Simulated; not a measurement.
## BN with Mn replacing B: field gradients at two levels of theory

Cell: a supercell of BN (zinc blende type, F-43m) built from a Materials Project structure (computed, not necessarily an observed phase), with the ions relaxed around the defect (PBE).

```cif
data_MnB26N27
_symmetry_space_group_name_H-M 'F-43m'
_symmetry_Int_Tables_number 216
_cell_length_a 10.8780
_cell_length_b 10.8780
_cell_length_c 10.8780
_cell_angle_alpha 90.000
_cell_angle_beta 90.000
_cell_angle_gamma 90.000
loop_
_atom_site_label
_atom_site_type_symbol
_atom_site_symmetry_multiplicity
_atom_site_Wyckoff_symbol
_atom_site_fract_x
_atom_site_fract_y
_atom_site_fract_z
Mn Mn 4 a 0.0000 0.0000 0.0000
B2 B 48 h 0.1686 0.9988 0.1686
B5 B 16 e 0.3334 0.8334 0.1666
B9 B 16 e 0.6666 0.6666 0.3334
B15 B 24 f 0.5000 0.6667 0.5000
N28 N 16 e 0.0935 0.9065 0.0935
N29 N 24 g 0.2500 0.9168 0.2500
N33 N 48 h 0.5831 0.7500 0.4169
N41 N 16 e 0.4166 0.5834 0.4166
N54 N 4 c 0.7500 0.2500 0.7500
```

One atom of each set is listed; the run and its k-mesh use a cell of 54 atoms with edges of 7.69, 7.69, 7.69 Å.

First run. The numbers come from a DFT calculation (PBE, plane waves and PAW, scalar-relativistic, collinear spin, 420 eV cutoff, Γ-centred 3×3×3 k-points, Fermi–Dirac smearing 0.01 eV). Start moments as typed (μB): 4 on each Mn, none on the rest.

| site | V_zz (10²¹ V/m²) | η | m (μB) |
| --- | --- | --- | --- |
| Mn | 0.00 | – | 0.00 |
| B2 | 0.25 | 0.34 | 0.00 |
| B5 | -0.031 | 0.00 | 0.00 |
| B15 | -0.038 | 0.52 | 0.00 |
| N28 | -2.40 | 0.00 | 0.00 |
| N29 | -0.92 | 0.02 | 0.00 |
| N33 | 0.26 | 0.51 | 0.00 |
| N41 | 0.055 | 0.00 | 0.00 |

Second run. The same atoms and settings, except that the functional is r2SCAN and the cutoff is 500 eV.

(1) What does the second run give?

Results:

(1) 

| site | V_zz | η | change of V_zz | m (μB) |
| --- | --- | --- | --- | --- |
| Mn | 0.00 | – | 0.00 | 2.74 |
| B2 | 0.22 | 0.88 | -0.03 | 0.01 |
| B5 | -0.030 | 0.00 | 0.00 | 0.00 |
| B15 | -0.041 | 0.38 | 0.00 | 0.00 |
| N28 | -3.44 | 0.00 | -1.04 | 0.02 |
| N29 | -0.91 | 0.01 | +0.01 | 0.00 |
| N33 | 0.27 | 0.72 | +0.01 | 0.00 |
| N41 | 0.063 | 0.00 | +0.01 | 0.00 |

The largest change of V_zz is on N28, from -2.40 to -3.44. In per cent, |V_zz| changes by +43 on N (all sites that start above 2). Where |V_zz| stays above 0.1, η moves most on B2, from 0.34 to 0.88. Other sites with |V_zz| of 0.02 or less aren't listed. The absolute magnetisation of the cell goes from 0.0 to 4.1 μB.

The defect repeats with the cell of 54 atoms, so it feels its images: sites between two images don't show the values beside a lone defect, and zeros or small values of η there can come from the images' arrangement.
For the first run: The relaxation keeps the site symmetry -43m of the start, so the impurity can't leave its site; a start off the site could end lower. With a gap of 0.9 eV on this mesh, small gradients can still move by 0.1 × 10²¹ V/m² or more as the k-mesh gets denser. The cell keeps the host's lattice, where the PBE pressure is 10 GPa. The start moments die out, and the run ends without spin.
For the second run: The relaxation keeps the site symmetry -43m of the start, so the impurity can't leave its site; a distortion that would localise the partly filled state isn't explored. The defect cell has no gap above 0.1 eV on its mesh, so the values can hang on the smearing and the k-mesh. The program didn't check the stability of this electronic state in full, so a lower one may lie near. The cell keeps the host's lattice, where the r2SCAN pressure is 8 GPa.

Timing: of two timed runs behind this (inputs of 54 atoms), the shorter took 3.4 min of wall time and the longer 5.6 min, on one thread of Arm Neoverse V2. Launch command: `dft run input.yaml --threads 1 --pin off --max-ram 3072MiB --backend cpu --events-out ev --progress --plain --runs-dir out`. The machines were shared with other jobs. The program was a development build.
